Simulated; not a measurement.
CuPd: a sweep of one setting

```yaml
crystal:
  lattice:
    - [2.98800, 0.00000, 0.00000]
    - [0.00000, 2.98800, 0.00000]
    - [0.00000, 0.00000, 2.98800]
  atoms:
    - { symbol: Cu, position: [0.00000, 0.00000, 0.00000] }
    - { symbol: Pd, position: [0.50000, 0.50000, 0.50000] }
```

Atoms are numbered in the order listed.

The cell is COD entry 9008813, as deposited and not checked against the literature; nothing was relaxed.

Spin polarisation is left out, and whether a magnetic state lies lower isn't shown here.

All numbers below come from an electronic-structure code, DFT, PBE, all-electron LAPW, scalar-relativistic.

Numerical set-up: a Γ-centred 14×14×14 k mesh, Fermi–Dirac smearing of 0.03 eV, basis error target 1 meV/atom, no spin polarisation. One setting is then changed at a time.

```tsv
k mesh	free energy less the base's (meV/atom)	P (GPa)	cutoff chosen (eV)
14×14×14 (base)	0.0	4.35	296
4×4×4	71.1	?	296
7×7×7	4.7	?	296
10×10×10	-2.0	4.36	296
20×20×20	-0.2	4.35	296
```

(1) Give the missing entry: row "7×7×7", column "P (GPa)".

(2) Fill in "P (GPa)" for the row "4×4×4".

Results:

(1) 4.46.

(2) 6.27.

Cost: 5 timed runs behind this (inputs of 2 atoms) needed 2.7 to 49 s of wall time each (median 8.9 s), on one thread (processor not recorded). The program was a development build.
